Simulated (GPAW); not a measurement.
# Au (Fm-3m) in GPAW: notebook, part 2 of 2

GPAW 26.7.0. The steps go on from the part before.

## 3. Relaxation of cell and atoms, PBEsol+D3(BJ)+ATM

run.py reads:

```python
from ase import Atoms
from ase.calculators.mixing import SumCalculator
from ase.filters import FrechetCellFilter
from ase.io import write
from ase.optimize import BFGS
from dftd3.ase import DFTD3
from gpaw import GPAW, PW, setup_paths

setup_paths.insert(0, '.')

atoms = Atoms(['Au'],
              cell=[[0.0, 2.035, 2.035],
                    [2.035, 0.0, 2.035],
                    [2.035, 2.035, 0.0]],
              scaled_positions=[[0.0, 0.0, 0.0]],
              pbc=True)

calc = GPAW(mode=PW(600),
            xc='PBEsol',
            kpts={'size': (11, 11, 11), 'gamma': True},
            occupations={'name': 'fermi-dirac', 'width': 0.05},
            nbands=14,
            convergence={'density': 1e-05, 'forces': 0.0001},
            maxiter=150,
            txt='gpaw.txt')
atoms.calc = SumCalculator([calc, DFTD3(damping='d3bj', params_tweaks=dict(method='pbesol', atm=True))])
opt = BFGS(FrechetCellFilter(atoms), trajectory='relax.traj', logfile='-')
done = opt.run(fmax=0.02, steps=60)
calc.write('gs.gpw')
write('result.traj', atoms)
print('Converged:', done)
print('Cell:', atoms.cell.cellpar().round(4))
print('Volume:', round(atoms.get_volume(), 4))
print(atoms.get_scaled_positions().round(5))
```

Potentials or basis: PAW data sets generated in the run's folder for this functional, pw.

On the command line:

```sh
> gpaw-setup -f PBEsol Au
> OMP_NUM_THREADS=1 python run.py
```

gpaw.txt:

```text
__  _  _
 | _ |_)|_||  |
 |__||  | ||/\| - 26.7.0

Input parameters:
  mode=PW(ecut=600.0),
  convergence={'density': 1e-05, 'forces': 0.0001},
  kpts=MonkhorstPack(size=(11, 11, 11), gamma=True),
  maxiter=150,
  nbands=14,
  occupations=Occupations(name='fermi-dirac', width=0.05),
  xc=XC(name='PBEsol')

Diagonalizing LCAO Hamiltonian
Converting LCAO to pw mode

       Au

Atoms  # Å, Bohr magnetons
|   | symbol |        x |        y |        z |    initial magnetic moments |
|---|--------|----------|----------|----------|-----------------------------|
| 0 |     Au | 0.000000 | 0.000000 | 0.000000 | ( 0.0000,  0.0000,  0.0000) |

Unit cell  # Å
| periodic |        x |        y |        z |  lengths |    angles |
|----------|----------|----------|----------|----------|-----------|
|      yes | 0.000000 | 2.035000 | 2.035000 | 2.877925 | 60.000000 |
|      yes | 2.035000 | 0.000000 | 2.035000 | 2.877925 | 60.000000 |
|      yes | 2.035000 | 2.035000 | 0.000000 | 2.877925 | 60.000000 |
[... 175 lines left out ...]

Converged in 9 steps
Energy contributions relative to reference atoms: (reference = -516455.655722)

Energy contributions:
  Kinetic:          -8.268915
  Coulomb:           6.919925
  Zero:              0.153728
  External:          0.000000
  Xc:               -2.640096
  Entropy:          -0.001654
  Spinorbit:         0.000000
  ----------------------------
  Free energy:      -3.837012
  Extrapolated:     -3.836185

dipole moment: (-13.941916, -13.941916, -13.941916)  # |e|*Ang

Fermi level: 9.964
Eigenvalues  # (at kpt = [0.000, 0.000, 0.000])
| band index |      eig [eV] | occ [0-2] |
|------------|---------------|-----------|
|          0 |        -0.057 |     2.000 |
|          1 |         5.220 |     2.000 |
|          2 |         5.220 |     2.000 |
|          3 |         5.220 |     2.000 |
|          4 |         6.774 |     2.000 |
|          5 |         6.774 |     2.000 |
|          6 |        25.779 |     0.000 |
|          7 |        29.603 |     0.000 |
|          8 |        29.603 |     0.000 |
|          9 |        29.603 |     0.000 |
|         10 |        33.575 |     0.000 |
|         11 |        38.016 |     0.000 |
|         12 |        38.016 |     0.000 |
|         13 |        38.016 |     0.000 |

No gap
No difference between direct/indirect transitions

Stress tensor  # eV/Ang^3
|         x |         y |         z |
|-----------|-----------|-----------|
| -0.029125 | -0.000000 | -0.000000 |
| -0.000000 | -0.029125 | -0.000000 |
| -0.000000 | -0.000000 | -0.029125 |

Forces  # eV/Ang
|       x |        y |       z |
|---------|----------|---------|
| 0.00000 | -0.00000 | 0.00000 |  # Au   0

# Writing to gs.gpw (mode='')
```

stdout:

```text
Step          Energy          fmax
BFGS:    0       -4.388022        0.012979
Converged: True
Cell: [ 2.8779  2.8779  2.8779 60.     60.     60.    ]
Volume: 16.8548
[[0. 0. 0.]]
```

What came out:

```
Free energy                : -4.3888 eV
Pressure after relaxing    : 0.1 GPa
Band gap on the k mesh     : none (metal or under the smearing width)
Dispersion energy per atom : -0.552 eV
```

Final structure:
```
Au
1.0
     0.00000    2.03500    2.03500
     2.03500    0.00000    2.03500
     2.03500    2.03500    0.00000
Au
1
Direct
  0.00000 0.00000 0.00000
```

Levels at points of the mesh, in eV from the Fermi level:
```tsv
k point	band 3	band 4	band 5	band 6	band 7	band 8	band 9	band 10
(0.00, 0.00, 0.00)	-4.74	-4.74	-3.19	-3.19	15.81	19.64	19.64	19.64
```

Caveat: with this Au data set, volumes or pressures lay over 1.5 % or 2 GPa off other programs in two to four cells of ten; the relaxation stopped at its first step, so nothing moved; the real-space grid changes only in steps as the cell moves; pairwise dispersion overbinds metals, which lowers pressure and volume.

## 4. Relaxation of cell and atoms, PBEsol+D4

Changes to run.py since step 3:

```diff
@@ -5,3 +5,3 @@
 from ase.optimize import BFGS
-from dftd3.ase import DFTD3
+from dftd4.ase import DFTD4
 from gpaw import GPAW, PW, setup_paths
@@ -25,3 +25,3 @@
             txt='gpaw.txt')
-atoms.calc = SumCalculator([calc, DFTD3(damping='d3bj', params_tweaks=dict(method='pbesol', atm=True))])
+atoms.calc = SumCalculator([calc, DFTD4(method='pbesol')])
 opt = BFGS(FrechetCellFilter(atoms), trajectory='relax.traj', logfile='-')
```

On the command line:

```sh
> gpaw-setup -f PBEsol Au
> OMP_NUM_THREADS=1 python run.py
```

Results (log left out):

| Quantity | Value |
| --- | --- |
| Free energy | -4.2377 eV |
| Relaxed volume | 16.94 Å³/atom |
| Relaxed cell | a = 2.883 Å, b = 2.883 Å, c = 2.883 Å, α = 60.00°, β = 60.00°, γ = 60.00° |
| Space group after relaxing (to 0.05 Å) | Fm-3m (No. 225) |
| Energy gained by relaxing | 0.4 meV/atom |
| Ionic steps | 2 |
| Pressure after relaxing | 0.2 GPa |
| Band gap on the k mesh | none (metal or under the smearing width) |
| Dispersion energy per atom | -0.398 eV |

Step by step:
```csv
step,energy change (eV),largest force (eV/Å),pressure (GPa),volume (Å³)
1,0.0000,0.0000,1.16,16.85
2,-0.0004,0.0000,0.16,16.94
```

Final structure:
```cif
data_structure
_symmetry_space_group_name_H-M 'P 1'
_symmetry_Int_Tables_number 1
_cell_length_a 2.8830
_cell_length_b 2.8830
_cell_length_c 2.8830
_cell_angle_alpha 60.000
_cell_angle_beta 60.000
_cell_angle_gamma 60.000
_cell_volume 16.94
loop_
_atom_site_label
_atom_site_type_symbol
_atom_site_fract_x
_atom_site_fract_y
_atom_site_fract_z
_atom_site_occupancy
Au1 Au 0.00000 0.00000 0.00000 1
```

Levels at points of the mesh, in eV from the Fermi level:
| k point | band 2 | band 3 | band 4 | band 5 | band 6 | band 7 | band 8 | band 9 | band 10 |
| --- | --- | --- | --- | --- | --- | --- | --- | --- | --- |
| (0.00, 0.00, 0.00) | -4.72 | -4.72 | -4.72 | -3.18 | -3.18 | 15.80 | 19.60 | 19.60 | 19.60 |

Caveat: with this Au data set, volumes or pressures lay over 1.5 % or 2 GPa off other programs in two to four cells of ten; the real-space grid changes only in steps as the cell moves; pairwise dispersion overbinds metals, which lowers pressure and volume. Zero-point motion and thermal expansion aren't in these numbers.

## 5. Single point, PBE0

run.py reads:

```python
from ase.dft.bandgap import bandgap
from ase.io import read, write
from gpaw import GPAW, PW

atoms = read('Au.xyz')

calc = GPAW(mode=PW(450),
            xc='PBE0',
            kpts={'size': (5, 5, 5), 'gamma': True},
            occupations={'name': 'fermi-dirac', 'width': 0.05},
            nbands=11,
            convergence={'density': 1e-05, 'energy': 1e-05},
            maxiter=60,
            txt='gpaw.txt')
atoms.calc = calc
energy = atoms.get_potential_energy()
forces = atoms.get_forces()
calc.write('gs.gpw')
write('result.traj', atoms)
print(f'Energy: {energy:.6f} eV')
print('Forces (eV/A):')
print(forces.round(4))
print('Fermi level:', round(calc.get_fermi_level(), 4), 'eV')
print(f'Gap: {bandgap(calc)[0]:.4f} eV, direct: {bandgap(calc, direct=True)[0]:.4f} eV')
```

Au.xyz reads:

```xyz
1
Lattice="0.0000000000 2.0350000000 2.0350000000 2.0350000000 0.0000000000 2.0350000000 2.0350000000 2.0350000000 0.0000000000" Properties=species:S:1:pos:R:3 pbc="T T T"
Au     0.0000000000      0.0000000000      0.0000000000
```

Potentials or basis: GPAW PAW data sets (gpaw-data 1.2.1), pw.

On the command line:

```sh
> OMP_NUM_THREADS=1 python run.py
```

gpaw.txt:

```text
__  _  _
 | _ |_)|_||  |
 |__||  | ||/\| - 26.7.0

Input parameters:
  mode=PW(ecut=450.00000000000006),
  convergence={'density': 1e-05, 'energy': 1e-05},
  kpts=MonkhorstPack(size=(5, 5, 5), gamma=True),
  maxiter=60,
  nbands=11,
  occupations=Occupations(name='fermi-dirac', width=0.05),
  xc=XC(name='PBE0')

Diagonalizing LCAO Hamiltonian
Converting LCAO to pw mode

       Au

Atoms  # Å, Bohr magnetons
|   | symbol |        x |        y |        z |    initial magnetic moments |
|---|--------|----------|----------|----------|-----------------------------|
| 0 |     Au | 0.000000 | 0.000000 | 0.000000 | ( 0.0000,  0.0000,  0.0000) |

Unit cell  # Å
| periodic |        x |        y |        z |  lengths |    angles |
|----------|----------|----------|----------|----------|-----------|
|      yes | 0.000000 | 2.035000 | 2.035000 | 2.877925 | 60.000000 |
|      yes | 2.035000 | 0.000000 | 2.035000 | 2.877925 | 60.000000 |
|      yes | 2.035000 | 2.035000 | 0.000000 | 2.877925 | 60.000000 |

Number of symmetries: 48
Symmetry operations  # r_c * U_cc + t_c -> r_c
[... 181 lines left out ...]
|iter:  21| |  270.078459c| -6.65 | -3.67 |
|iter:  22| |  270.078460c| -8.67c| -4.03 |
|iter:  23| |  270.078460c| -8.04c| -4.29 |
|iter:  24| |  270.078460c| -9.29c| -6.27c|

Converged in 24 steps
Energy contributions relative to reference atoms: (reference = -516598.271109)

Energy contributions:
  Kinetic:         -10.440005
  Coulomb:           9.347385
  Zero:              0.106764
  External:          0.000000
  Xc:             2427.697587
  Entropy:          -0.003260
  Spinorbit:         0.000000
  Hybrid_Xc_Cc:     -2103.832331
  Hybrid_Xc_Vc:       -26.992281
  Hybrid_Xc_Vv:       -25.807029
  ----------------------------
  Free energy:     270.076830
  Extrapolated:    270.078460

dipole moment: (-13.846089, -13.846089, -13.846089)  # |e|*Ang

Fermi level: 8.634
Eigenvalues  # (at kpt = [0.000, 0.000, 0.000])
| band index |      eig [eV] | occ [0-2] |
|------------|---------------|-----------|
|          0 |        -1.442 |     2.000 |
|          1 |         3.792 |     2.000 |
|          2 |         3.792 |     2.000 |
|          3 |         3.792 |     2.000 |
|          4 |         5.431 |     2.000 |
|          5 |         5.431 |     2.000 |
|          6 |        27.057 |     0.000 |
|          7 |        31.163 |     0.000 |
|          8 |        31.163 |     0.000 |
|          9 |        31.163 |     0.000 |
|         10 |        35.091 |     0.000 |

No gap
No difference between direct/indirect transitions

Forces  # eV/Ang
|       x |        y |        z |
|---------|----------|----------|
| 0.00000 | -0.00000 | -0.00000 |  # Au   0

# Writing to gs.gpw (mode='')
```

What came out:

| Property | Result |
| --- | --- |
| Free energy | 270.0768 eV |
| Band gap on the k mesh | none (metal or under the smearing width) |

Caveat: the k mesh is coarse (spacing up to 0.53 Å⁻¹), so the values aren't converged, least of all with exact exchange; the PAW data sets were made with another functional, which shifts forces and pressure a little.

## 6. Summary

```tsv
task	level	potentials or basis	cell	k mesh	cutoff (eV)	maxiter	optimizer	fmax	max steps	convergence	mesh quality	gap on the mesh (eV)	pressure (GPa)	relaxed volume (Å³/atom)
relaxation of cell and atoms	PBEsol+D3(BJ)	PAW data sets generated in the run's folder for this functional, pw	relaxed	11 × 11 × 11	600	150	BFGS	0.02 eV/Å	60	density=1e-05 forces=0.0001	not flagged	none	0.0	16.72
relaxation of cell and atoms	PBEsol+D3(BJ)+ATM	PAW data sets generated in the run's folder for this functional, pw	relaxed	11 × 11 × 11	600	150	BFGS	0.02 eV/Å	60	density=1e-05 forces=0.0001	not flagged	none	0.1	-
relaxation of cell and atoms	PBEsol+D4	PAW data sets generated in the run's folder for this functional, pw	relaxed	11 × 11 × 11	600	150	BFGS	0.02 eV/Å	60	density=1e-05 forces=0.0001	not flagged	none	0.2	16.94
single point	PBE0	GPAW PAW data sets (gpaw-data 1.2.1), pw	as given	5 × 5 × 5	450	60	-	-	-	-	coarse	none	-	-
```

Alike in all rows: no spin polarisation; smearing fermi-dirac 0.05 eV.

Caveats: some runs use coarse meshes; with this Au data set, volumes or pressures lay over 1.5 % or 2 GPa off other programs in two to four cells of ten (some runs); the real-space grid changes only in steps as the cell moves (some runs); pairwise dispersion overbinds metals, which lowers pressure and volume (some runs); the relaxation stopped at its first step, so nothing moved (some runs); the PAW data sets were made with another functional, which shifts forces and pressure a little (some runs).

Total energies depend on the potentials used, so only differences within one code and one set of settings carry meaning.
